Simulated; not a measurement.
Bands of CuI

```
CELL_PARAMETERS angstrom
4.24370 0.00000 0.00000
-2.12185 3.67515 0.00000
0.00000 0.00000 6.98836
ATOMIC_POSITIONS crystal
Cu 0.66667 0.33333 0.87268
Cu 0.33333 0.66667 0.37268
I 0.66667 0.33333 0.50232
I 0.33333 0.66667 0.00232
```

Atom numbers follow the list: Cu1, Cu2, I3, I4.

Structure from Materials Project entry mp-569346 (possibly hypothetical), not relaxed further.

Spin–orbit coupling is left out, though it moves levels of the heavy atoms by tenths of an eV or more.

Level of theory: DFT, PBE, all-electron LAPW, scalar-relativistic.

Numerical set-up: a Γ-centred 7×7×4 k mesh, Fermi–Dirac smearing of 0.02 eV, basis error target 0.5 meV/atom, no spin polarisation.

Points in fractions of the reciprocal vectors of this cell: Γ (0, 0, 0), M (0.5, 0, 0), K (0.333, 0.333, 0), A (0, 0, 0.5), L (0.5, 0, 0.5), H (0.333, 0.333, 0.5). The path joins them by straight lines in the order Γ–M–K–Γ–A–L–H–A–L; legs that retrace an earlier one aren't tabulated. Energies are in eV from the top of the valence band.

Task: Is there a gap, and where are the band edges?

Result: 1.22 eV, direct at Γ.

Task: List the levels between -5 and 5 eV at the symmetry points.

Result: 
Γ: -3.78, -3.70 (×2), -3.69 (×2), -2.00 (×2), -1.90 (×2), -1.89, -0.75 (×2), -0.07, 0.00 (×2), 1.22, 2.08, 4.86 (×2), 4.99
M: -4.52, -3.96, -3.82, -3.72, -2.06, -2.01, -1.90, -1.84, -1.83, -1.81, -1.65, -1.59, -1.03, -0.71, 2.68, 2.94, 4.05
K: -4.78, -4.31, -4.17 (×2), -2.07, -2.05 (×2), -1.98, -1.80, -1.62 (×2), -1.34 (×2), -1.26, 3.22, 4.45 (×2)
A: -4.82 (×2), -3.70 (×4), -1.93 (×4), -1.34 (×2), -0.41 (×4), 2.38 (×2)
L: -3.87 (×2), -3.77 (×2), -1.90 (×2), -1.88 (×2), -1.88 (×2), -1.21 (×2), -1.19 (×2), 2.51 (×2), 3.99 (×2)
H: -4.55 (×2), -3.65 (×2), -2.02 (×2), -1.90 (×2), -1.72 (×2), -1.60 (×2), -1.12 (×2), 3.26 (×2)

Run time: the run behind this (4 atoms in its input) took 3.1 min of wall time on one thread (processor not recorded). Command: `dft run input.yaml --threads 1 --pin off --max-ram 4096MiB --backend cpu --events-out ev --progress --plain --runs-dir out`. The program was a development build.
